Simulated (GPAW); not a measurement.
**LaSe in GPAW: convergence with plane-wave cutoff (eV)**

LaSe:

```
La Se
1.0
     0.00000    3.03000    3.03000
     3.03000    0.00000    3.03000
     3.03000    3.03000    0.00000
La Se
1 1
Direct
  0.00000 0.00000 0.00000
  0.50000 0.50000 0.50000
```

```yaml
Program: GPAW 26.7.0
Task: convergence study
Functional: PBE
Potentials_or_basis: GPAW PAW data sets (gpaw-data 1.2.1)
Cutoff: 300 eV
Basis: pw
k_mesh: 8 × 8 × 8
Occupations: fermi-dirac, width 0.05 eV
Spin: no spin polarisation
```

These are the settings of the first run; the series varies plane-wave cutoff (eV), with any setting tied to it.

Hardware: 1 thread of Arm Neoverse V1, with other jobs on the host.

The values tried are 300, 350, 400, 500, 600, 700, 800, 1000, 1200, loosest first. From which on does the energy stay within 1 meV/atom of the tightest run that finished?

From 700 on.

```tsv
plane-wave cutoff (eV)	energy less the tightest run, at zero smearing (meV/atom)	pressure (GPa)	SCF cycles	CPU time (s)	peak memory (GiB)
300	19.00	1.49	9	12	0.15
350	12.87	1.66	9	12	0.16
400	8.77	1.64	9	12	0.16
500	2.32	1.70	10	23	0.18
600	1.07	1.76	10	23	0.19
700	0.73	1.75	10	32	0.2
800	0.31	1.76	10	36	0.22
1000	0.08	1.76	10	39	0.26
1200	0.00	1.77	10	69	0.3
```

Against the tightest run, the pressure stays within 0.1 GPa from 500 on. The tightest run that finished is the yardstick and may itself not be fully converged.

Caveat, for the tightest run too: one-centre terms of the f shell are cut off. Spin-orbit coupling is left out, which matters for the levels of La.
